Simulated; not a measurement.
## From the elastic tensor of AlAs at 5 GPa (stress–strain coefficients) to moduli and sound speeds

The calculation used an electronic-structure code, DFT PBE, scalar-relativistic, plane waves, PAW. Plane waves to 420 eV; Γ-centred k mesh 12×12×4; fixed occupations. No spin polarisation.

The structure is hexagonal, space group P6_3mc (No. 186). Conventional cell: a = 3.954 Å, b = 3.954 Å, c = 6.505 Å, α = 90.00°, β = 90.00°, γ = 120.00°. Al (site symmetry 3m) is surrounded by 4 As at 2.43 Å. Around As (site symmetry 3m) lie 4 Al at 2.43 Å.

Other phases may be more stable at this pressure.

Relaxed-ion constants (GPa, on the Cartesian axes of the calculation):
```
144.6  66.5  50.2   0.0   0.0   0.0
 66.5 144.6  50.2   0.0   0.0   0.0
 50.2  50.2 166.7   0.0   0.0   0.0
  0.0   0.0   0.0  30.7   0.0   0.0
  0.0   0.0   0.0   0.0  30.7   0.0
  0.0   0.0   0.0   0.0   0.0  39.0
```

Density 3.842 g/cm³; 4 atoms in 88.09 Å³.

The values that follow are for a polycrystal of randomly turned grains, by Hill's mean where one number stands.

With S = C⁻¹: B_V = (C11+C22+C33+2(C12+C13+C23))/9, G_V = (C11+C22+C33−C12−C13−C23+3(C44+C55+C66))/15, 1/B_R = S11+S22+S33+2(S12+S13+S23), 15/G_R = 4(S11+S22+S33−S12−S13−S23)+3(S44+S55+S66); Hill is their mean. Then v_l = √((B+4G/3)/ρ), v_t = √(G/ρ), v_m = [(2/v_t³+1/v_l³)/3]^(−1/3) and Θ = (ħ/k_B)·v_m·(6π²n/V)^(1/3) for n atoms in the volume V; E = 9BG/(3B+G), ν = (3B−2G)/(2(3B+G)) and A^U = 5G_V/G_R + B_V/B_R − 6.

```
Bulk modulus, Voigt / Reuss / Hill          : 87.8 / 87.7 / 87.7 GPa
Shear modulus, Voigt / Reuss / Hill         : 39.3 / 37.4 / 38.4 GPa
Young's modulus                             : 100 GPa
Poisson ratio                               : 0.309
Pugh ratio B/G                              : 2.29
Universal anisotropy index                  : 0.27
Longitudinal and transverse sound speeds    : 6012 and 3160 m/s
Debye temperature from the mean sound speed : 375 K
```

This wurtzite form isn't the usual stable structure of the compound at low pressure.

Cost: 1 run of about 13 core-minutes, on Arm Neoverse V1 (shared hosts).